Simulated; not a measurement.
## Ta: moving Ta off its site

Ta, Im-3m, a = 3.303 Å (as given, not relaxed at this level: 3.1 GPa). The program: PBE, PAW, 420 eV, Γ-centred 10×10×10 mesh on 8 atoms, Gaussian smearing 0.15 eV; no spin polarisation.

```yaml
crystal:
  lattice:
    - [-3.30256, -3.30256, 3.30256]
    - [-3.30256, 3.30256, -3.30256]
    - [3.30256, -3.30256, -3.30256]
  atoms:
    - { symbol: Ta, position: [0.50000, 0.50000, 0.50000] }
    - { symbol: Ta, position: [0.00000, 0.50000, 0.50000] }
    - { symbol: Ta, position: [0.50000, 0.00000, 0.50000] }
    - { symbol: Ta, position: [0.00000, 0.00000, 0.50000] }
    - { symbol: Ta, position: [0.50000, 0.50000, 0.00000] }
    - { symbol: Ta, position: [0.00000, 0.50000, 0.00000] }
    - { symbol: Ta, position: [0.50000, 0.00000, 0.00000] }
    - { symbol: Ta, position: [0.00000, 0.00000, 0.00000] }
```

Atom 1 (Ta) moves by x along the unit vector (0.000, 0.000, 1.000), with its periodic images; all else is held. y is the free energy of the cell over the start, F the force along the path summed over the moved atoms. Symmetry makes y even in x.

```
  x (Å) y (meV) F (eV/Å)
-0.4500        ?         ?
-0.2250    266.1      2.35
 0.0000      0.0      0.00
 0.0563     16.7     -0.59
 0.1125     66.8     -1.19
 0.1688    150.2     -1.77
 0.2813    414.4     -2.91
 0.3375    593.6     -3.46
 0.3938    803.1     -3.98
```

Question: Fit y = c2 x² + c4 x⁴ to the energies of the other rows, give the force constant, and predict energy and force of the missing row.

Answer: Least squares on the rows shown. y = 5295.9 x² − 752.76 x⁴. The force constant is 2 c2 = 10.6 eV/Å², for the cell as given, at 3.1 GPa (for all images moving together, not for a lone atom). The force −dy/dx at the missing row is 4.49 eV/Å (computed 4.49). At x = -0.4500 the fit asked for gives 1041.6 meV. The run gave 1041.3 meV, so the fit is 0.3 meV too high, a small miss on the scale of the series.

Spin–orbit coupling is left out, which can shift energies with elements as heavy as these.

Cost: 9 runs of about 8.2 core-minutes in all, on Intel Xeon Platinum 8259CL (Skylake/Cascade Lake) (shared hosts).